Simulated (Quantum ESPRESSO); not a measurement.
# Al (Fm-3m) in Quantum ESPRESSO: notebook

One crystal, Al, is run at these levels: BLYP+D4, PW91+D4, BP86+D4, OLYP+D4; tasks: equation of state.

Program: Quantum ESPRESSO 7.5. These are calculated values, not measurements. Logs are shortened: lines on timing, memory, paths and dates and some standing lists are left out, and cuts for length are marked.

**Experimental background.**

“The interpretation of polycrystalline coherent inelastic neutron scattering from aluminium”, 2013, pmc:3831299 quotes, for a bulk crystal of Al: bulk modulus 76.9 GPa.

The runs below are set against these values where they give the same quantity.

### 1 The crystal as given

It takes space group Fm-3m (No. 225, cubic). The conventional cell has a = 4.050 Å, b = 4.050 Å, c = 4.050 Å, α = 90.00°, β = 90.00°, γ = 90.00°. Al (site symmetry m-3m) has 12 Al at 2.86 Å as nearest neighbours.

### 2 Equation of state, BLYP+D4

run.py reads:

```python
import numpy as np
from ase.calculators.espresso import Espresso, EspressoProfile
from ase import Atoms

atoms = Atoms(['Al'],
              cell=[[0.0, 2.024805, 2.024805], [2.024805, 0.0, 2.024805], [2.024805, 2.024805, 0.0]],
              scaled_positions=[[0.0, 0.0, 0.0]],
              pbc=True)

input_data = {
    'control': {'calculation': 'scf', 'prefix': 'pwscf', 'outdir': './tmp', 'tprnfor': True, 'tstress': True, 'disk_io': 'nowf'},
    'system': {'ecutwfc': 40.0, 'nbnd': 6, 'input_dft': 'blyp', 'occupations': 'smearing', 'smearing': 'fd', 'degauss': 0.00367493},
    'electrons': {'conv_thr': 2e-10, 'electron_maxstep': 120, 'mixing_beta': 0.5},
}
pseudopotentials = {'Al': 'Al.upf'}
profile = EspressoProfile(command='pw.x', pseudo_dir='pseudo')
dft = Espresso(profile=profile, input_data=input_data, pseudopotentials=pseudopotentials, kpts=(11, 11, 11), koffset=(0, 0, 0))
from ase.calculators.mixing import SumCalculator
from dftd4.ase import DFTD4
d4 = DFTD4(method='blyp')
atoms.calc = SumCalculator([dft, d4])

from ase.eos import EquationOfState
from ase.units import GPa
cell, v, e = atoms.cell.copy(), [], []
for x in [0.94, 0.96, 0.98, 1.0, 1.02, 1.04, 1.06]:
    atoms.set_cell(cell * x ** (1 / 3), scale_atoms=True)
    v.append(atoms.get_volume() / len(atoms))
    e.append(atoms.get_potential_energy() / len(atoms))
    print(f'V {v[-1]:.6f} A^3/atom  E {e[-1]:.8f} eV/atom')
v0, e0, b0 = EquationOfState(v, e, eos='birchmurnaghan').fit()
print(f'V0 {v0:.5f} A^3/atom  E0 {e0:.6f} eV/atom  B0 {b0 / GPa:.2f} GPa')
```

Potentials or basis: PseudoDojo 0.4.1 SR PBE standard.

Launch:

```console
$ OMP_NUM_THREADS=1 python run.py
```

Log:

```text
V 15.606570 A^3/atom  E -62.24092808 eV/atom
V 15.938625 A^3/atom  E -62.24476593 eV/atom
V 16.270679 A^3/atom  E -62.24518764 eV/atom
V 16.602734 A^3/atom  E -62.24256704 eV/atom
V 16.934789 A^3/atom  E -62.23723076 eV/atom
V 17.266843 A^3/atom  E -62.22949339 eV/atom
V 17.598898 A^3/atom  E -62.21966079 eV/atom
V0 16.14598 A^3/atom  E0 -62.245409 eV/atom  B0 74.63 GPa
```

espresso.pwi:

```text
&CONTROL
   calculation      = 'scf'
   tstress          = .true.
   tprnfor          = .true.
   outdir           = './tmp'
   prefix           = 'pwscf'
   disk_io          = 'nowf'
   pseudo_dir       = 'pseudo'
/
&SYSTEM
   nbnd             = 6
   ecutwfc          = 40.0
   occupations      = 'smearing'
   degauss          = 0.00367493
   smearing         = 'fd'
   input_dft        = 'blyp'
   ntyp             = 1
   nat              = 1
   ibrav            = 0
/
&ELECTRONS
   electron_maxstep = 120
   conv_thr         = 2e-10
   mixing_beta      = 0.5
/
&IONS
/
&CELL
/
&FCP
/
&RISM
/
ATOMIC_SPECIES
Al 26.9815385 Al.upf

K_POINTS automatic
11 11 11  0 0 0

CELL_PARAMETERS angstrom
0.00000000000000 2.06451714090462 2.06451714090462
2.06451714090462 0.00000000000000 2.06451714090462
2.06451714090462 2.06451714090462 0.00000000000000

ATOMIC_POSITIONS angstrom
Al 0.0000000000 0.0000000000 0.0000000000
```

espresso.pwo:

```text
This program is part of the open-source Quantum ESPRESSO suite
     for quantum simulation of materials; please cite
         "P. Giannozzi et al., J. Phys.:Condens. Matter 21 395502 (2009);
         "P. Giannozzi et al., J. Phys.:Condens. Matter 29 465901 (2017);
         "P. Giannozzi et al., J. Chem. Phys. 152 154105 (2020);
     in publications or presentations arising from this work. More details at

Warning: card &CELL ignored
Warning: card &FCP ignored
Warning: card &RISM ignored

     IMPORTANT: XC functional enforced from input :
     Exchange-correlation= BLYP
                           (   1   3   1   3   0   0   0)
     Any further DFT definition will be discarded
     Please, verify this is what you really want

     Message from routine setup:
     using ibrav=0 with symmetry is DISCOURAGED, use correct ibrav instead

     G-vector sticks info
     --------------------
     sticks:   dense  smooth     PW     G-vecs:    dense   smooth      PW
     Sum         337     337    121                 4015     4015     821

     Using Slab Decomposition

     bravais-lattice index     =            0
     lattice parameter (alat)  =       5.5174  a.u.
     unit-cell volume          =     118.7633 (a.u.)^3
     number of atoms/cell      =            1
     number of atomic types    =            1
     number of electrons       =         3.00
     number of Kohn-Sham states=            6
     kinetic-energy cutoff     =      40.0000  Ry
     charge density cutoff     =     160.0000  Ry
     scf convergence threshold =      2.0E-10
     mixing beta               =       0.5000
     number of iterations used =            8  plain     mixing
     Exchange-correlation= BLYP
                           (   1   3   1   3   0   0   0)

     celldm(1)=   5.517373  celldm(2)=   0.000000  celldm(3)=   0.000000
     celldm(4)=   0.000000  celldm(5)=   0.000000  celldm(6)=   0.000000

     crystal axes: (cart. coord. in units of alat)
               a(1) = (   0.000000   0.707107   0.707107 )
               a(2) = (   0.707107   0.000000   0.707107 )
               a(3) = (   0.707107   0.707107   0.000000 )

     reciprocal axes: (cart. coord. in units 2 pi/alat)
               b(1) = ( -0.707107  0.707107  0.707107 )
               b(2) = (  0.707107 -0.707107  0.707107 )
               b(3) = (  0.707107  0.707107 -0.707107 )

     PseudoPot. # 1 for Al read from file:
     Al.upf
     Pseudo is Norm-conserving + core correction, Zval =  3.0
     Generated using ONCVPSP code by D. R. Hamann
     Using radial grid of 1876 points,  6 beta functions with:
                l(1) =   0
                l(2) =   0
                l(3) =   1
                l(4) =   1
                l(5) =   2
                l(6) =   2

     atomic species   valence    mass     pseudopotential
     Al                3.00    26.98154     Al( 1.00)

     48 Sym. Ops., with inversion, found

   Cartesian axes

     site n.     atom                  positions (alat units)
         1        Al     tau(   1) = (   0.0000000   0.0000000   0.0000000  )

     number of k points=    56  Fermi-Dirac smearing, width (Ry)=  0.0037
                       cart. coord. in units 2pi/alat
        k(    1) = (   0.0000000   0.0000000   0.0000000), wk =   0.0015026
        k(    2) = (   0.0642824   0.0642824  -0.0642824), wk =   0.0120210
        k(    3) = (   0.1285649   0.1285649  -0.1285649), wk =   0.0120210
        k(    4) = (   0.1928473   0.1928473  -0.1928473), wk =   0.0120210
        k(    5) = (   0.2571297   0.2571297  -0.2571297), wk =   0.0120210
        k(    6) = (   0.3214122   0.3214122  -0.3214122), wk =   0.0120210
[... 48 lines left out ...]
        k(   55) = (  -0.0642824  -0.4499770   0.7071068), wk =   0.0360631
        k(   56) = (   0.0000000  -0.3856946   0.6428243), wk =   0.0360631

     Dense  grid:     4015 G-vectors     FFT dimensions: (  24,  24,  24)

     Initial potential from superposition of free atoms

     starting charge       2.9976, renormalised to       3.0000
     Starting wfcs are    4 randomized atomic wfcs +    2 random wfcs

     Self-consistent Calculation

     iteration #  1     ecut=    40.00 Ry     beta= 0.50
     Davidson diagonalization with overlap
     ethr =  1.00E-02,  avg # of iterations =  6.2

     Threshold (ethr) on eigenvalues was too large:
     Diagonalizing with lowered threshold

     Davidson diagonalization with overlap
     ethr =  1.39E-04,  avg # of iterations =  4.1

     total energy              =      -4.52783830 Ry
     estimated scf accuracy    <       0.00406924 Ry

     iteration #  2     ecut=    40.00 Ry     beta= 0.50
     Davidson diagonalization with overlap
     ethr =  1.36E-04,  avg # of iterations =  1.0

     total energy              =      -4.52798224 Ry
     estimated scf accuracy    <       0.00101928 Ry

     iteration #  3     ecut=    40.00 Ry     beta= 0.50
     Davidson diagonalization with overlap
     ethr =  3.40E-05,  avg # of iterations =  1.2

     total energy              =      -4.52803153 Ry
     estimated scf accuracy    <       0.00000700 Ry

     iteration #  4     ecut=    40.00 Ry     beta= 0.50
     Davidson diagonalization with overlap
     c_bands:  1 eigenvalues not converged
     ethr =  2.33E-07,  avg # of iterations =  4.6

     total energy              =      -4.52803541 Ry
     estimated scf accuracy    <       0.00000009 Ry

     iteration #  5     ecut=    40.00 Ry     beta= 0.50
     Davidson diagonalization with overlap
     ethr =  2.88E-09,  avg # of iterations =  2.7

     total energy              =      -4.52803549 Ry
     estimated scf accuracy    <          3.8E-09 Ry

     iteration #  6     ecut=    40.00 Ry     beta= 0.50
     Davidson diagonalization with overlap
     ethr =  1.27E-10,  avg # of iterations =  2.2

     End of self-consistent calculation

          k = 0.0000 0.0000 0.0000 (   531 PWs)   bands (ev):

    -2.8322  20.0498  20.0498  21.0164  21.0164  21.0164

          k = 0.0643 0.0643-0.0643 (   531 PWs)   bands (ev):

    -2.6173  17.1451  19.3046  19.3046  21.8876  22.0630

          k = 0.1286 0.1286-0.1286 (   519 PWs)   bands (ev):

    -1.9745  13.6432  18.5590  18.5590  21.7496  22.8897
[... 75 lines left out ...]
     2.5202   6.2648  12.3070  16.4420  18.3588  22.6341

          k =-0.0643-0.3214 0.3214 (   510 PWs)   bands (ev):

     0.7803   8.9571  12.1626  17.5987  19.6084  22.4460

          k = 0.0000-0.2571 0.2571 (   509 PWs)   bands (ev):

    -0.5555  11.5599  12.8268  19.0827  21.1656  22.2605

          k = 0.3857 0.0000-0.0000 (   504 PWs)   bands (ev):

    -0.2734  14.6465  14.6465  14.7167  14.8369  17.9353

          k = 0.4500 0.0643-0.0643 (   505 PWs)   bands (ev):

     0.7793  11.8043  12.8324  14.2176  15.5754  18.6481
[... 27 lines left out ...]
     4.6556   7.9061   8.4011  13.6663  15.2492  20.5087

          k =-0.0000-0.5143 0.5143 (   504 PWs)   bands (ev):

     6.0679   6.2599   7.5431  14.2225  15.9405  23.5952

          k = 0.6428-0.0000 0.0000 (   504 PWs)   bands (ev):

     4.1123   7.3647  13.1530  13.1719  13.1719  16.4435

          k =-0.0000-0.6428 0.6428 (   500 PWs)   bands (ev):

     5.2015   6.4234  10.7517  13.2340  14.4995  17.6721

          k = 0.2571 0.1286 0.0000 (   512 PWs)   bands (ev):

    -1.4053  13.6715  14.7280  19.1078  19.3914  21.0392

          k = 0.3214 0.1928-0.0643 (   514 PWs)   bands (ev):

    -0.3439  10.8088  13.9138  17.3756  19.5805  22.4085

          k = 0.3857 0.2571-0.1286 (   515 PWs)   bands (ev):

     1.1297   7.8794  13.8183  15.9294  19.6093  21.7612
[... 19 lines left out ...]
     4.4417   5.1792  11.2624  13.3719  19.3238  22.6280

          k =-0.0643-0.3214 0.4500 (   505 PWs)   bands (ev):

     2.4501   7.6212  10.8580  14.3385  20.2719  22.1445

          k = 0.0000-0.2571 0.3857 (   510 PWs)   bands (ev):

     0.8501   9.9712  11.2900  15.6824  21.4706  21.5091

          k = 0.5143 0.1286 0.0000 (   511 PWs)   bands (ev):

     1.9614  11.0353  11.0521  12.2196  16.8664  18.8124

          k =-0.1286-0.5143 0.6428 (   502 PWs)   bands (ev):

     3.5389   8.6829   9.6740  11.8653  17.6345  20.8558

          k =-0.0643-0.4500 0.5785 (   503 PWs)   bands (ev):

     5.4680   6.2623   8.7271  12.2792  18.2200  23.7128

          k = 0.0000-0.3857 0.5143 (   515 PWs)   bands (ev):

     4.1678   7.3196   8.6381  13.1144  19.0927  24.6306

          k =-0.0643-0.5785 0.7071 (   496 PWs)   bands (ev):

     4.3842   7.6380  10.5056  11.7036  16.3451  18.3336

          k =-0.0000-0.5143 0.6428 (   495 PWs)   bands (ev):

     5.7306   6.9824   8.4207  11.6045  17.3784  20.6279
[... 7 lines left out ...]
     4.6339   6.8158  10.0547  10.7463  21.3634  22.2444

          k =-0.0643-0.4500 0.7071 (   501 PWs)   bands (ev):

     5.1976   8.3811   8.4488   9.7137  20.0322  21.5152

          k = 0.0000-0.3857 0.6428 (   507 PWs)   bands (ev):

     6.5456   6.7898   8.0885   9.8037  21.1802  23.8147

     the Fermi energy is     7.8760 ev

!    total energy              =      -4.52803550 Ry
     estimated scf accuracy    <          2.4E-11 Ry
     smearing contrib. (-TS)   =      -0.00029670 Ry
     internal energy E=F+TS    =      -4.52773879 Ry

     The total energy is F=E-TS. E is the sum of the following terms:
     one-electron contribution =       2.78333167 Ry
     hartree contribution      =       0.00794867 Ry
     xc contribution           =      -2.03065399 Ry
     ewald contribution        =      -5.28836515 Ry

     convergence has been achieved in   6 iterations

     Forces acting on atoms (cartesian axes, Ry/au):

     atom    1 type  1   force =     0.00000000    0.00000000    0.00000000

     Total force =     0.000000     Total SCF correction =     0.000000

     Computing stress (Cartesian axis) and pressure

          total   stress  (Ry/bohr**3)                   (kbar)     P=        3.21
   0.00002179   0.00000000   0.00000000            3.21        0.00        0.00
   0.00000000   0.00002179   0.00000000            0.00        3.21        0.00
   0.00000000   0.00000000   0.00002179            0.00        0.00        3.21

=------------------------------------------------------------------------------=
   JOB DONE.
=------------------------------------------------------------------------------=
```

Wall time 24 s (1 thread of Arm Neoverse V1, shared host); peak memory 0.08 GiB.

Results:

```yaml
Equilibrium_volume: 16.15 Å³/atom
Bulk_modulus: 75 GPa
Pressure_derivative_of_the_bulk_modulus: 4.8
```

Energy against volume, from the lowest point:
| volume (Å³/atom) | energy (meV/atom) |
| --- | --- |
| 15.607 | 4.26 |
| 15.939 | 0.42 |
| 16.271 | 0.00 |
| 16.603 | 2.62 |
| 16.935 | 7.96 |
| 17.267 | 15.69 |
| 17.599 | 25.53 |

Caveat: the potentials were made for another functional, which shifts forces and pressure.

### 3 Equation of state, PW91+D4

Edit run.py of step 2 so:

```diff
@@ -2,8 +2,5 @@
 from ase.calculators.espresso import Espresso, EspressoProfile
-from ase import Atoms
+from ase.io import read
 
-atoms = Atoms(['Al'],
-              cell=[[0.0, 2.024805, 2.024805], [2.024805, 0.0, 2.024805], [2.024805, 2.024805, 0.0]],
-              scaled_positions=[[0.0, 0.0, 0.0]],
-              pbc=True)
+atoms = read('Al.xyz')
 
@@ -11,3 +8,3 @@
     'control': {'calculation': 'scf', 'prefix': 'pwscf', 'outdir': './tmp', 'tprnfor': True, 'tstress': True, 'disk_io': 'nowf'},
-    'system': {'ecutwfc': 40.0, 'nbnd': 6, 'input_dft': 'blyp', 'occupations': 'smearing', 'smearing': 'fd', 'degauss': 0.00367493},
+    'system': {'ecutwfc': 40.0, 'nbnd': 6, 'input_dft': 'pw91', 'occupations': 'smearing', 'smearing': 'fd', 'degauss': 0.00367493},
     'electrons': {'conv_thr': 2e-10, 'electron_maxstep': 120, 'mixing_beta': 0.5},
@@ -19,3 +16,3 @@
 from dftd4.ase import DFTD4
-d4 = DFTD4(method='blyp')
+d4 = DFTD4(method='pw91')
 atoms.calc = SumCalculator([dft, d4])
```

Al.xyz reads:

```xyz
1
Lattice="0.0000000000 2.0248050000 2.0248050000 2.0248050000 0.0000000000 2.0248050000 2.0248050000 2.0248050000 0.0000000000" Properties=species:S:1:pos:R:3 pbc="T T T"
Al     0.0000000000      0.0000000000      0.0000000000
```

Potentials or basis: PseudoDojo 0.4.1 SR PBE standard.

Launch:

```console
$ OMP_NUM_THREADS=1 python run.py
```

Wall time 24 s (1 thread of Arm Neoverse V1, shared host); peak memory 0.08 GiB.

The run converged. Its results:

```
Equilibrium volume                      : 16.11 Å³/atom
Bulk modulus                            : 83 GPa
Pressure derivative of the bulk modulus : 4.5
```

Energy against volume, from the lowest point:
```csv
volume (Å³/atom),energy (meV/atom)
15.607,3.81
15.939,0.03
16.271,0.00
16.603,3.32
16.935,9.65
17.267,18.66
17.599,30.04
```

Caveat: the potentials were made for another functional, which shifts forces and pressure.

### 4 Equation of state, BP86+D4

Edit run.py of step 3 so:

```diff
@@ -4,3 +4,3 @@
 
-atoms = read('Al.xyz')
+atoms = read('POSCAR')
 
@@ -8,3 +8,3 @@
     'control': {'calculation': 'scf', 'prefix': 'pwscf', 'outdir': './tmp', 'tprnfor': True, 'tstress': True, 'disk_io': 'nowf'},
-    'system': {'ecutwfc': 40.0, 'nbnd': 6, 'input_dft': 'pw91', 'occupations': 'smearing', 'smearing': 'fd', 'degauss': 0.00367493},
+    'system': {'ecutwfc': 40.0, 'nbnd': 6, 'input_dft': 'bp', 'occupations': 'smearing', 'smearing': 'fd', 'degauss': 0.00367493},
     'electrons': {'conv_thr': 2e-10, 'electron_maxstep': 120, 'mixing_beta': 0.5},
@@ -16,3 +16,3 @@
 from dftd4.ase import DFTD4
-d4 = DFTD4(method='pw91')
+d4 = DFTD4(method='bp86')
 atoms.calc = SumCalculator([dft, d4])
```

POSCAR reads:

```
Al
1.0
    0.0000000000      2.0248050000      2.0248050000
    2.0248050000      0.0000000000      2.0248050000
    2.0248050000      2.0248050000      0.0000000000
Al
1
Direct
    0.0000000000      0.0000000000      0.0000000000
```

Potentials or basis: PseudoDojo 0.4.1 SR PBE standard.

Launch:

```console
$ OMP_NUM_THREADS=1 python run.py
```

Log:

```text
<dir> UserWarning: The minimum volume of your fit is not in your volumes.  You may not have a minimum in your dataset!
  warnings.warn(
V 15.606570 A^3/atom  E -63.82368388 eV/atom
V 15.938625 A^3/atom  E -63.82130359 eV/atom
V 16.270679 A^3/atom  E -63.81549024 eV/atom
V 16.602734 A^3/atom  E -63.80662255 eV/atom
V 16.934789 A^3/atom  E -63.79502903 eV/atom
V 17.266843 A^3/atom  E -63.78102486 eV/atom
V 17.598898 A^3/atom  E -63.76491368 eV/atom
V0 15.56354 A^3/atom  E0 -63.823714 eV/atom  B0 89.14 GPa
```

espresso.pwi:

```text
&CONTROL
   calculation      = 'scf'
   tstress          = .true.
   tprnfor          = .true.
   outdir           = './tmp'
   prefix           = 'pwscf'
   disk_io          = 'nowf'
   pseudo_dir       = 'pseudo'
/
&SYSTEM
   nbnd             = 6
   ecutwfc          = 40.0
   occupations      = 'smearing'
   degauss          = 0.00367493
   smearing         = 'fd'
   input_dft        = 'bp'
   ntyp             = 1
   nat              = 1
   ibrav            = 0
/
&ELECTRONS
   electron_maxstep = 120
   conv_thr         = 2e-10
   mixing_beta      = 0.5
/
&IONS
/
&CELL
/
&FCP
/
&RISM
/
ATOMIC_SPECIES
Al 26.9815385 Al.upf

K_POINTS automatic
11 11 11  0 0 0

CELL_PARAMETERS angstrom
0.00000000000000 2.06451714090462 2.06451714090462
2.06451714090462 0.00000000000000 2.06451714090462
2.06451714090462 2.06451714090462 0.00000000000000

ATOMIC_POSITIONS angstrom
Al 0.0000000000 0.0000000000 0.0000000000
```

espresso.pwo:

```text
This program is part of the open-source Quantum ESPRESSO suite
     for quantum simulation of materials; please cite
         "P. Giannozzi et al., J. Phys.:Condens. Matter 21 395502 (2009);
         "P. Giannozzi et al., J. Phys.:Condens. Matter 29 465901 (2017);
         "P. Giannozzi et al., J. Chem. Phys. 152 154105 (2020);
     in publications or presentations arising from this work. More details at

Warning: card &CELL ignored
Warning: card &FCP ignored
Warning: card &RISM ignored

     IMPORTANT: XC functional enforced from input :
     Exchange-correlation= BP
                           (   1   1   1   1   0   0   0)
     Any further DFT definition will be discarded
     Please, verify this is what you really want

[... 401 lines left out ...]

!    total energy              =      -4.64583373 Ry
     estimated scf accuracy    <          1.4E-11 Ry
     smearing contrib. (-TS)   =      -0.00030204 Ry
     internal energy E=F+TS    =      -4.64553170 Ry

     The total energy is F=E-TS. E is the sum of the following terms:
     one-electron contribution =       2.78139399 Ry
     hartree contribution      =       0.00726978 Ry
     xc contribution           =      -2.14583033 Ry
     ewald contribution        =      -5.28836515 Ry

     convergence has been achieved in   6 iterations

     Forces acting on atoms (cartesian axes, Ry/au):

     atom    1 type  1   force =     0.00000000    0.00000000    0.00000000

     Total force =     0.000000     Total SCF correction =     0.000000

     Computing stress (Cartesian axis) and pressure

          total   stress  (Ry/bohr**3)                   (kbar)     P=      -30.98
  -0.00021063  -0.00000000  -0.00000000          -30.98       -0.00       -0.00
  -0.00000000  -0.00021063   0.00000000           -0.00      -30.98        0.00
  -0.00000000   0.00000000  -0.00021063           -0.00        0.00      -30.98

=------------------------------------------------------------------------------=
   JOB DONE.
=------------------------------------------------------------------------------=
```

It took 24 s on 1 thread of Arm Neoverse V1, shared host; peak memory 0.08 GiB.

What came out:

```yaml
Equilibrium_volume: "15.56 Å³/atom (rough: see the caveat)"
Bulk_modulus: 89 GPa (rough)
```

Energy against volume, from the lowest point:
```tsv
volume (Å³/atom)	energy (meV/atom)
15.607	0.00
15.939	2.38
16.271	8.19
16.603	17.06
16.935	28.65
17.267	42.66
17.599	58.77
```

Caveat: the potentials were made for another functional, which shifts forces and pressure; the minimum lies near or beyond the end of the volumes run.

(Continued in part 2 of 2.)
